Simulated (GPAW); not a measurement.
Wanted: an ASE script for a GPAW 26.7.0 run.

| Quantity | Value |
| --- | --- |
| Task | relaxation of cell and atoms |
| Functional | r2SCAN |
| Potentials or basis | GPAW PAW data sets (gpaw-data 1.2.1) |
| Cutoff | 600 eV |
| Basis | pw |
| k mesh | 7 × 7 × 5 |
| Occupations | fermi-dirac, width 0.05 eV |
| Spin | collinear spin, ferromagnetic start |
| Starting moments | [0.0, 3.0] μB |
| Target pressure | -1 GPa |
| Maxiter | 150 |
| Optimizer | FIRE |
| Fmax | 0.01 eV/Å |
| Max steps | 100 |
| Target pressure | -1 GPa |
| Convergence | density=1e-06 energy=1e-06 eigenstates=1e-10 |

The structure of FePt (Tetraferroplatinum) lies in FePt.cif:

```cif
data_FePt
_cell_length_a 2.72350000
_cell_length_b 2.72350000
_cell_length_c 3.72000000
_cell_angle_alpha 90.00000000
_cell_angle_beta 90.00000000
_cell_angle_gamma 90.00000000
_space_group_name_H-M_alt 'P4/mmm'
_space_group_name_Hall '-P 4 2'
_space_group_IT_number 123
loop_
_space_group_symop_operation_xyz
'x,y,z'
'-x,-y,-z'
'-y,x,z'
'y,-x,-z'
'-x,-y,z'
'x,y,-z'
'y,-x,z'
'-y,x,-z'
'x,-y,-z'
'-x,y,z'
'-y,-x,-z'
'y,x,z'
'-x,y,-z'
'x,-y,z'
'y,x,-z'
'-y,-x,z'
loop_
_atom_site_label
_atom_site_type_symbol
_atom_site_symmetry_multiplicity
_atom_site_Wyckoff_symbol
_atom_site_fract_x
_atom_site_fract_y
_atom_site_fract_z
_atom_site_occupancy
Pt1 Pt 1 d 0.5000000000 0.5000000000 0.5000000000 1
Fe1 Fe 1 a 0.0000000000 0.0000000000 0.0000000000 1
```

The input as run:

run.py

```python
from ase.filters import FrechetCellFilter
from ase.io import read, write
from ase.optimize import FIRE
from ase.units import GPa
from gpaw import GPAW, PW

atoms = read('FePt.cif')
atoms.set_initial_magnetic_moments([0.0, 3.0])

calc = GPAW(mode=PW(600),
            xc='MGGA_X_R2SCAN+MGGA_C_R2SCAN',
            kpts={'size': (7, 7, 5), 'gamma': True},
            occupations={'name': 'fermi-dirac', 'width': 0.05},
            nbands=24,
            convergence={'density': 1e-06, 'energy': 1e-06, 'eigenstates': 1e-10},
            maxiter=150,
            txt='gpaw.txt')
atoms.calc = calc
opt = FIRE(FrechetCellFilter(atoms, scalar_pressure=-1 * GPa), trajectory='relax.traj', logfile='-')
done = opt.run(fmax=0.01, steps=100)
calc.write('gs.gpw')
write('result.traj', atoms)
print('Converged:', done)
print('Cell:', atoms.cell.cellpar().round(4))
print('Volume:', round(atoms.get_volume(), 4))
print(atoms.get_scaled_positions().round(5))
```

Potentials or basis: GPAW PAW data sets (gpaw-data 1.2.1), pw.

Command:

```sh
$ OMP_NUM_THREADS=1 python run.py
```

It gave:

| Item | Value |
| --- | --- |
| Relaxed volume | 14.10 Å³/atom |
| Relaxed cell | a = 2.750 Å, b = 2.750 Å, c = 3.727 Å, α = 90.00°, β = 90.00°, γ = 90.00° |
| Space group after relaxing (to 0.05 Å) | P4/mmm (No. 123) |
| Energy change on relaxing (the enthalpy is what falls) | -2.9 meV/atom |
| Ionic steps | 25 |
| Pressure after relaxing | -1.0 GPa |
| Band gap on the k mesh | none (metal or under the smearing width) |
| Net moment | 3.54 μB per cell |
| Site moments | Pt +0.38; Fe +3.22 μB |

Caveat: each step starts from the last one's moments, so a moment once lost doesn't come back; the real-space grid changes only in steps as the cell moves; the PAW data sets were made with another functional, which shifts forces and pressure a little.

It took 21 min on 1 thread of Intel(R) Xeon(R) 6975P-C (Granite Rapids), with other jobs on the host, peak memory 2.1 GiB.
